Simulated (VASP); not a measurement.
Crystal: MgTe.

```xyz
4
Lattice="4.5200 0.0000 0.0000 -2.2600 3.9144 0.0000 0.0000 0.0000 7.3300" Properties=species:S:1:pos:R:3 pbc="T T T"
Te    2.2600    1.3048    6.4870
Te    0.0000    2.6096    2.8220
Mg    2.2600    1.3048    3.6650
Mg    0.0000    2.6096    0.0000
```

* Program: VASP 6.6.1
* Task: relaxation of cell and atoms
* Functional: BLYP
* Dispersion: D4
* Potentials or basis: VASP PAW PBE potentials, release 64 (Te, Mg)
* Cutoff: 600 eV
* k mesh: 7 × 7 × 4
* Occupations: gaussian, width 0.01 eV
* Spin: no spin polarisation

At the start: pressure 0.8 GPa; volume 32.42 Å³/atom.

Q: How do energy, volume and symmetry change on relaxing?

A: Over 12 steps the energy falls by 5.6 meV/atom and the volume is 33.10 Å³/atom (+2.1 %); space group P6_3mc (No. 186, to 0.05 Å).

Step by step:
```tsv
step	energy change (eV)	largest force (eV/Å)	pressure (GPa)	volume (Å³)
1	0.0000	0.2459	0.85	129.69
2	-0.0050	0.2130	0.76	129.93
3	-0.0198	0.0160	0.24	131.57
4	-0.0201	0.0079	0.23	131.62
5	-0.0214	0.0264	0.02	132.34
6	-0.0216	0.0232	-0.06	132.64
7	-0.0217	0.0162	-0.10	132.78
8	-0.0218	0.0079	-0.13	132.86
9	-0.0221	0.0042	-0.13	132.89
10	-0.0223	0.0114	-0.10	132.76
11	-0.0224	0.0079	-0.04	132.53
12	-0.0224	0.0019	0.00	132.42
```

Final structure:
```yaml
crystal:
  lattice:
    - [4.54000, 0.00000, 0.00000]
    - [-2.27000, 3.93175, 0.00000]
    - [0.00000, 0.00000, 7.41832]
  atoms:
    - { symbol: Te, position: [0.66667, 0.33333, 0.88015] }
    - { symbol: Te, position: [0.33333, 0.66667, 0.38015] }
    - { symbol: Mg, position: [0.66667, 0.33333, 0.50485] }
    - { symbol: Mg, position: [0.33333, 0.66667, 0.00485] }
```

Caveat: the PAW data sets were made with another functional, which shifts forces and pressure a little.

The BLYP+D4 cell relaxation behind this (4 atoms in its input) took 20 min of wall time on one MPI rank of Intel Xeon Platinum 8488C (Sapphire Rapids). The host was shared with other jobs, which can slow a run.
